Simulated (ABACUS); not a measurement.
# CuO (Tenorite) (C2/c) in ABACUS: reference runs

Aim: a first look at CuO (Tenorite) with PBEsol, on the cell as given and on a disturbed one.

Program: ABACUS 3.10.1. These are calculated values, not measurements. Logs are shortened: lines on timing, memory, paths and dates and some standing lists are left out, and cuts for length are marked.

### Step 1. The structure

The structure is monoclinic, space group C2/c (No. 15). Conventional cell: a = 4.684 Å, b = 3.423 Å, c = 5.129 Å, α = 90.00°, β = 99.54°, γ = 90.00°. Around Cu (site symmetry -1) lie 4 O at 1.95 to 1.96 Å. Around O (site symmetry 2) lie 4 Cu at 1.95 to 1.96 Å.

### Step 2. Single point, PBEsol

File INPUT:

```
INPUT_PARAMETERS
suffix              CuO
calculation         scf
basis_type          pw
pseudo_dir          ./
symmetry            1
dft_functional      pbesol
ecutwfc             92
pseudo_rcut         7
nspin               1
nbands              30
ks_solver           dav
smearing_method     fd
smearing_sigma      0.00367493
scf_thr             1e-08
scf_nmax            100
mixing_type         broyden
mixing_beta         0.7
cal_force           1
cal_stress          1
out_chg             1
out_pot             2
out_elf             1
```

File STRU:

```
ATOMIC_SPECIES
Cu 63.5460 Cu.upf
O 15.9990 O.upf

LATTICE_CONSTANT
1.8897261246

LATTICE_VECTORS
2.3418500000 -1.7113000000 0.0000000000
2.3418500000 1.7113000000 0.0000000000
-0.8500274268 0.0000000000 5.0578693947

ATOMIC_POSITIONS
Direct

Cu
0.0
2
0.5000000000 0.0000000000 0.5000000000 1 1 1
0.0000000000 0.5000000000 0.0000000000 1 1 1

O
0.0
2
0.4184000000 0.5816000000 0.7500000000 1 1 1
0.5816000000 0.4184000000 0.2500000000 1 1 1
```

File KPT:

```
K_POINTS
0
Gamma
10 10 5 0 0 0
```

Potentials or basis: PseudoDojo NC SR 0.4.1 PBEsol standard, plane waves.

Launch:

```console
OMP_NUM_THREADS=1 mpirun -np 4 abacus > log
```

running log:

```text
ABACUS v3.10.1

               Atomic-orbital Based Ab-initio Computation at UStc

 ------------------------------------------------------------------------------------

 READING GENERAL INFORMATION
                           global_out_dir = OUT.CuO/
                           global_in_card = INPUT
                               pseudo_dir = ./
                              orbital_dir =
                                    DSIZE = 4
                                    GSIZE = 1

 READING UNITCELL INFORMATION
                                    ntype = 2
                  lattice constant (Bohr) = 1.88973
              lattice constant (Angstrom) = 1

 READING ATOM TYPE 1
                               atom label = Cu
                      L=0, number of zeta = 1
                      L=1, number of zeta = 1
                      L=2, number of zeta = 1
             number of atom for this type = 2

 READING ATOM TYPE 2
                               atom label = O
                      L=0, number of zeta = 1
                      L=1, number of zeta = 1
                      L=2, number of zeta = 1
             number of atom for this type = 2

                        TOTAL ATOM NUMBER = 4
DIRECT COORDINATES
    atom                   x                   y                   z     mag                  vx                  vy                  vz
taud_Cu1            0.5000000000        0.0000000000        0.5000000000  0.0000        0.0000000000        0.0000000000        0.0000000000
taud_Cu2            0.0000000000        0.5000000000        0.0000000000  0.0000        0.0000000000        0.0000000000        0.0000000000
taud_O1            0.4184000000        0.5816000000        0.7500000000  0.0000        0.0000000000        0.0000000000        0.0000000000
taud_O2            0.5816000000        0.4184000000        0.2500000000  0.0000        0.0000000000        0.0000000000        0.0000000000

                          Volume (Bohr^3) = 273.577
                             Volume (A^3) = 40.5399

 Lattice vectors: (Cartesian coordinate: in unit of a_0)
             +2.34185             -1.7113                  +0
             +2.34185             +1.7113                  +0
            -0.850027                  +0            +5.05787
 Reciprocal vectors: (Cartesian coordinate: in unit of 2 pi/a_0)
            +0.213506           -0.292176           +0.035882
            +0.213506           +0.292176           +0.035882
                   -0                  -0           +0.197712
 The esolver type has been set to : ksdft_pw

                PAO radial cut off (Bohr) = 7

 Read in pseudopotential file is Cu.upf
                     pseudopotential type = NC
          exchange-correlation functional = PBESOL
                 nonlocal core correction = 1
                        valence electrons = 19
                                     lmax = 2
                           number of zeta = 4
                     number of projectors = 6
                           L of projector = 0
[... 5 lines left out ...]
                PAO radial cut off (Bohr) = 7

 Read in pseudopotential file is O.upf
                     pseudopotential type = NC
          exchange-correlation functional = PBESOL
                 nonlocal core correction = 1
                        valence electrons = 6
                                     lmax = 2
                           number of zeta = 2
                     number of projectors = 5
                           L of projector = 0
                           L of projector = 0
                           L of projector = 1
                           L of projector = 1
                           L of projector = 2
     initial pseudo atomic orbital number = 28

 SETUP THE ELECTRONS NUMBER
            electron number of element Cu = 19
      total electron number of element Cu = 38
             electron number of element O = 6
       total electron number of element O = 12
            AUTOSET number of electrons:  = 50
                           occupied bands = 25
                                   NBANDS = 30
                                   NLOCAL = 36

%%%%%%%%%%%%%%%%%%%%%%%%%%%%%%%%%%%%%%%%%%%%%%%%%%%%%%%%%%%%%%%%%%%%%%%%%%%%%%%%%%%%%%%%%%%%%%%%%%%%%%%%%%
 Warning: the number of valence electrons in pseudopotential > 11 for Cu: [Ar] 3d10 4s1
 Pseudopotentials with additional electrons can yield (more) accurate outcomes, but may be less efficient.
 If you're confident that your chosen pseudopotential is appropriate, you can safely ignore this warning.
%%%%%%%%%%%%%%%%%%%%%%%%%%%%%%%%%%%%%%%%%%%%%%%%%%%%%%%%%%%%%%%%%%%%%%%%%%%%%%%%%%%%%%%%%%%%%%%%%%%%%%%%%%

 SETUP THE PLANE WAVE BASIS
 energy cutoff for charge/potential (unit:Ry) = 368
            fft grid for charge/potential = [ 36, 36, 60 ]
                        fft grid division = [ 1, 1, 1 ]
        big fft grid for charge/potential = [ 36, 36, 60 ]
                                     nbxx = 19440
[... 77 lines left out ...]
                       right hand lattice = 1
(for reciprocal lattice: )
                             BRAVAIS TYPE = 13
                     BRAVAIS LATTICE NAME = 13. Monoclinic A (base-center)
                                    ibrav = 13
                       right hand lattice = 1
(for k-lattice: )
                             BRAVAIS TYPE = 13
                     BRAVAIS LATTICE NAME = 13. Monoclinic A (base-center)
                                    ibrav = 13
                       right hand lattice = 1
                        ROTATION MATRICES = 4
                               nkstot_ibz = 141
K-POINTS REDUCTION ACCORDING TO SYMMETRY
     IBZ    DIRECT_X    DIRECT_Y    DIRECT_Z  WEIGHT  ibz2bz
       1  0.00000000  0.00000000  0.00000000  0.0020       0
       2  0.10000000  0.00000000  0.00000000  0.0080       1
       3  0.20000000  0.00000000  0.00000000  0.0080       2
       4  0.30000000  0.00000000  0.00000000  0.0080       3
       5  0.40000000  0.00000000  0.00000000  0.0080       4
       6  0.50000000  0.00000000  0.00000000  0.0040       5
[... 22 lines left out ...]
      29  0.50000000  0.40000000  0.00000000  0.0080      45
      30 -0.40000000  0.40000000  0.00000000  0.0040      46
[... 111 further k points ...]

                               nkstot now = 141
[... K-POINTS DIRECT COORDINATES: 141 rows ...]

           k-point number in this process = 141
       minimum distributed K point number = 141
[... stars of the k points ...]

[... K-POINTS CARTESIAN COORDINATES: 141 rows ...]

[... K-POINTS DIRECT COORDINATES: 141 rows ...]

 SETUP PLANE WAVES FOR WAVE FUNCTIONS
     energy cutoff for wavefunc (unit:Ry) = 92
              fft grid for wave functions = [ 36, 36, 60 ]
                    number of plane waves = 5339
                         number of sticks = 249

 PARALLEL PW FOR WAVE FUNCTIONS
     PROC   COLUMNS(POT)             PW
        1             62           1334
        2             63           1337
        3             62           1334
        4             62           1334
 --------------- sum -------------------
        4            249           5339

 SETUP NONLOCAL PSEUDOPOTENTIALS IN PLANE WAVE BASIS
 Cu non-local projectors:
 projector 1 L=0
 projector 2 L=0
 projector 3 L=1
 projector 4 L=1
 projector 5 L=2
 projector 6 L=2
 O non-local projectors:
 projector 1 L=0
 projector 2 L=0
 projector 3 L=1
 projector 4 L=1
 projector 5 L=2
      TOTAL NUMBER OF NONLOCAL PROJECTORS = 62

 Init Non-Local PseudoPotential table :
 Init Non-Local-Pseudopotential done.

                                     npwx = 1069

 Make real space PAO into reciprocal space.
       max mesh points in Pseudopotential = 701
     dq(describe PAO in reciprocal space) = 0.01
                                    max q = 1155

 number of pseudo atomic orbitals for Cu is 4
WARNING: norm of atomic wavefunction # 3 of atomic type Cu is 0.999944, renormalized
WARNING: norm of atomic wavefunction # 4 of atomic type Cu is 0.996041, renormalized

 number of pseudo atomic orbitals for O is 2
WARNING: norm of atomic wavefunction # 2 of atomic type O is 0.999978, renormalized

 -------------------------------------------
 SELF-CONSISTENT
 -------------------------------------------
                                 init_chg = atomic

 PW ALGORITHM --------------- ION=   1  ELEC=   1--------------------------------

 Density error is 2.02215414416
                          Error Threshold = 0.01
----------------------------------------------------------
     Energy           Rydberg                 eV
----------------------------------------------------------
 E_KohnSham     -822.4786880559      -11190.3966411243
 E_Harris       -849.1229230359      -11552.9100557037
 E_Fermi        1.0469982507         14.2451420057
----------------------------------------------------------
[... 87 lines left out ...]
 Density error is 6.63862830352e-09
                          Error Threshold = 1.43140869152e-10
----------------------------------------------------------
     Energy           Rydberg                 eV
----------------------------------------------------------
 E_KohnSham     -823.6135034510      -11205.8365966764
 E_KS(sigma->0) -823.6127816113      -11205.8267755430
 E_Harris       -823.6116726275      -11205.8116870442
 E_band         -61.7537547581       -840.2029376053
 E_one_elec     -487.9579454105      -6639.0084419561
 E_Hartree      270.2329369537       3676.7077298449
 E_xc           -108.7181183058      -1479.1858847969
 E_Ewald        -497.1689330089      -6764.3303575013
 E_entropy(-TS) -0.0014436795        -0.0196422669
 E_descf        0.0000000000         0.0000000000
 E_exx          0.0000000000         0.0000000000
 E_Fermi        0.9144654231         12.4419403776
----------------------------------------------------------

 charge density convergence is achieved
 final etot is -11205.836597 eV
 EFERMI = 12.441940378 eV
The vacuum level is 10.329430334 eV

 STATE ENERGY(eV) AND OCCUPATIONS    NSPIN == 1
 1/141 kpoint (Cartesian) = 0.0000 0.0000 0.0000 (1029 pws)
       1       -99.7841     0.00400000
       2       -99.7834     0.00400000
       3       -57.5139     0.00400000
       4       -57.5135     0.00400000
       5       -57.4738     0.00400000
       6       -57.4652     0.00400000
[... 182 lines left out ...]
      29        19.2822    3.08575e-62
      30        23.3989        0.00000

[... levels at 135 further k points ...]

------------------------------------------------------------------------------------------
 TOTAL-FORCE (eV/Angstrom)
------------------------------------------------------------------------------------------
                       Cu1         0.0000000000         0.0000000000         0.0000000000
                       Cu2         0.0000000000         0.0000000000         0.0000000000
                        O1         0.0000000000        -0.3735401386         0.0000000000
                        O2         0.0000000000         0.3735401386         0.0000000000
------------------------------------------------------------------------------------------

----------------------------------------------------------------
 TOTAL-STRESS (KBAR)
----------------------------------------------------------------
       -36.5388621510        -0.0000000000        -4.5440167225
        -0.0000000000        -2.9669076976         0.0000000000
        -4.5440167225         0.0000000000       -49.6316360137
----------------------------------------------------------------
 TOTAL-PRESSURE: -29.712469 KBAR

 --------------------------------------------
 !FINAL_ETOT_IS -11205.8365966764122277 eV
 --------------------------------------------
```

It took 1.8 min on 4 MPI ranks of Intel Xeon Platinum 8259CL at 2.50GHz (Skylake/Cascade Lake), shared host; peak memory 0.52 GiB.

Results:

```yaml
Free_energy: -11205.8366 eV
Pressure: -3.0 GPa
Largest_force: 0.374 eV/Å
Band_gap_on_the_k_mesh: none (metal or under the smearing width)
```

Forces in eV/Å, atoms in the order of the input:
```
Cu   0.000  0.000  0.000
Cu   0.000  0.000  0.000
O    0.000 -0.374  0.000
O    0.000  0.374  0.000
```

Stress tensor (GPa, compression positive):
```
-3.65  0.00 -0.45
 0.00 -0.30  0.00
-0.45  0.00 -4.96
```

Caveat: the run has no spin polarisation; semilocal functionals often make such compounds metallic where correlation or magnetic order opens a gap, which also shifts bond lengths.

### Step 3. Single point, PBEsol (atoms moved at random, drawn with an rms of 0.05 Å)

INPUT, as its differences from that of step 2:

```diff
@@ -20,4 +20,2 @@
 cal_stress          1
-out_chg             1
-out_pot             2
-out_elf             1
+kpar                4
```

File STRU:

```
ATOMIC_SPECIES
Cu 63.5460 Cu.upf
O 15.9990 O.upf

LATTICE_CONSTANT
1.8897261246

LATTICE_VECTORS
2.3418500000 -1.7113000000 0.0000000000
2.3418500000 1.7113000000 0.0000000000
-0.8500274268 0.0000000000 5.0578693947

ATOMIC_POSITIONS
Direct

Cu
0.0
2
0.5063060000 -0.0089130000 0.5000460000 1 1 1
-0.0030500000 0.5118650000 0.0077660000 1 1 1

O
0.0
2
0.4125810000 0.5821750000 0.7543040000 1 1 1
0.5793590000 0.4093460000 0.2516240000 1 1 1
```

KPT is that of step 2.

Potentials or basis: PseudoDojo NC SR 0.4.1 PBEsol standard, plane waves.

Launch:

```console
OMP_NUM_THREADS=1 mpirun -np 4 abacus > log
```

It took 3 min on 4 MPI ranks of Intel Xeon Platinum 8259CL at 2.50GHz (Skylake/Cascade Lake), shared host; peak memory 0.92 GiB.

It converged, with:

| Quantity | Value |
| --- | --- |
| Free energy | -11205.8147 eV |
| Pressure | -3.2 GPa |
| Largest force | 0.505 eV/Å |
| Band gap on the k mesh | none (metal or under the smearing width) |

Forces on the atoms (eV/Å):
```
Cu  -0.046  0.138  0.376
Cu  -0.188  0.004 -0.329
O    0.097 -0.486 -0.098
O    0.138  0.343  0.051
```

Stress tensor (GPa, compression positive):
```
-3.69 -0.17 -0.75
-0.17 -0.66 -0.44
-0.75 -0.44 -5.37
```

Levels at points of the mesh, in eV from the Fermi level:
| k point | band 23 | band 24 | band 25 | band 26 | band 27 | band 28 |
| --- | --- | --- | --- | --- | --- | --- |
| (0.00, 0.00, 0.00) | -2.04 | -1.55 | 0.22 | 0.94 | 1.62 | 5.84 |
| (0.50, 0.00, 0.00) | -1.43 | -1.30 | -0.03 | 0.23 | 4.72 | 6.17 |
| (0.00, 0.50, 0.00) | -1.46 | -1.31 | -0.04 | 0.27 | 4.81 | 6.16 |
| (0.50, 0.50, 0.00) | -1.64 | -1.11 | -0.58 | 1.06 | 3.21 | 6.92 |

Caveat: the run has no spin polarisation; semilocal functionals often make such compounds metallic where correlation or magnetic order opens a gap, which also shifts bond lengths.
